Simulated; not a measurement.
# ThAs under changes of volume

One of the cells (27.156 Å³/atom); the others are scaled copies at fixed shape and fractional positions:

```
Th As
1.0
     0.00000    3.00578    3.00578
     3.00578    0.00000    3.00578
     3.00578    3.00578    0.00000
Th As
1 1
Cartesian
  0.0000 0.0000 0.0000
  3.0058 3.0058 3.0058
```

| Item | Value |
| --- | --- |
| Program | unnamed code |
| Functional | RPBE |
| Potentials or basis | built-in PAW |
| Cutoff | 420 eV (not typed: the program's choice for these potentials) |
| k mesh | 8 × 8 × 8 |
| Occupations | gaussian, width 0.05 eV |
| Spin | spin-orbit coupling, no magnetisation |

```tsv
volume (Å³/atom)	energy over the lowest point (meV/atom)	pressure (GPa)
25.559	?	?
26.091	25.48	5.9
26.624	9.87	3.5
27.156	1.62	1.4
27.689	0.00	-0.4
28.221	4.35	-2.1
```

Task: What does the run at 25.559 Å³/atom give?

Result: Energy over the lowest point 49.26 meV/atom; pressure 8.5 GPa.

Worked out: A Birch-Murnaghan fit of order 3 (a polynomial in V^(-2/3)) to the other rows has its minimum at 27.56 Å³/atom with B0 = V·E''(V) = 95 GPa and B' = 4.3. It gives 49.20 meV/atom at 25.559 Å³/atom, against the run's 49.26, and -dE/dV = 8.5 GPa, against 8.5.

Energies are extrapolated to zero smearing.

Caveats: the PAW data sets come from PBE, with cores solved anew for the run's functional, which leaves a small shift of forces and pressure.

Timing: 6 timed runs behind this (RPBE single point with spin-orbit coupling; inputs of 2 atoms) took 5.3 to 8.4 s of wall time each (median 5.8 s), on 2 threads of Arm Neoverse V1. Launch command: `dft run input.yaml --threads 2 --pin off --max-ram 5120MiB --backend cpu --events-out ev --progress --plain --runs-dir out`. The hosts were shared, so the times are rough. The program was a development build.
